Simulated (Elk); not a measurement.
Crystal: KCl (Sylvite).

```
K Cl
1.0
     0.00000    3.14647    3.14647
     3.14647    0.00000    3.14647
     3.14647    3.14647    0.00000
K Cl
1 1
Direct
  0.00000 0.00000 0.00000
  0.50000 0.50000 0.50000
```

Base run:

```yaml
Program: Elk 11.2.3 (patched build)
Functional: PBE
Potentials_or_basis: APW+lo
rgkmax: 8
k_mesh: 7 × 7 × 7
Occupations: fermi-dirac, width 0.05 eV
Spin: no spin polarisation
```

Its results: band gap on the k mesh 5.21 eV, direct.

The run is repeated on the same cell with these changes: functional from PBE to TB-mBJ. What comes out?

Band gap on the k mesh 8.32 eV, direct.

Caveats: this is a model potential without an energy functional, so only levels have meaning (some runs).

Timing: of two timed runs behind this (inputs of 2 atoms), the shorter needed 10 s of wall time and the longer 34 s, on 2 threads of Arm Neoverse V2. The hosts were shared with other jobs.
